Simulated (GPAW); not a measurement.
# HgSe in GPAW: tuning use of symmetry

Input of the first run (use of symmetry default); the others differ in this setting and in those tied to it:

File run.py:

```python
from ase import Atoms
from ase.dft.bandgap import bandgap
from ase.io import write
from ase.units import GPa
from gpaw import GPAW, PW

atoms = Atoms(['Hg', 'Se'],
              cell=[[0.0, 2.904612, 2.904612],
                    [2.904612, 0.0, 2.904612],
                    [2.904612, 2.904612, 0.0]],
              scaled_positions=[[0.0, 0.0, 0.0],
                                [0.5, 0.5, 0.5]],
              pbc=True)

calc = GPAW(mode=PW(600),
            xc='PBE',
            kpts={'size': (8, 8, 8), 'gamma': True},
            occupations={'name': 'fermi-dirac', 'width': 0.05},
            nbands=18,
            convergence={'density': 1e-05, 'energy': 1e-05},
            maxiter=100,
            txt='gpaw.txt')
atoms.calc = calc
energy = atoms.get_potential_energy()
forces = atoms.get_forces()
stress = atoms.get_stress()
calc.write('gs.gpw')
write('result.traj', atoms)
print(f'Energy: {energy:.6f} eV')
print('Forces (eV/A):')
print(forces.round(4))
print('Stress (GPa):', (stress / GPa).round(3))
print('Fermi level:', round(calc.get_fermi_level(), 4), 'eV')
print(f'Gap: {bandgap(calc)[0]:.4f} eV, direct: {bandgap(calc, direct=True)[0]:.4f} eV')
```

Potentials or basis: GPAW PAW data sets (gpaw-data 1.2.1), pw.

Command:

```bash
$ OMP_NUM_THREADS=1 python run.py
```

Measurements of this composition are mostly on another form, of space group No. 216.

Hardware: 1 thread of Arm Neoverse N1.

```csv
use of symmetry,energy less the last converged row (meV/atom),SCF cycles,wall time (s),peak memory (GiB)
default,0.00,9,27,0.16
off,0.00,9,430,0.57
point_group=False,0.00,9,220,0.35
symmorphic=False,0.00,9,27,0.16
time_reversal=False,0.00,9,27,0.16
```

Fastest here: time_reversal=False (27 s), level within noise with default, symmorphic=False; slowest of those that converged: off (430 s). These are single runs, one after another on one machine, so differences under about a fifth mean little.

The run has no spin-orbit coupling, so splittings on Hg are missing.
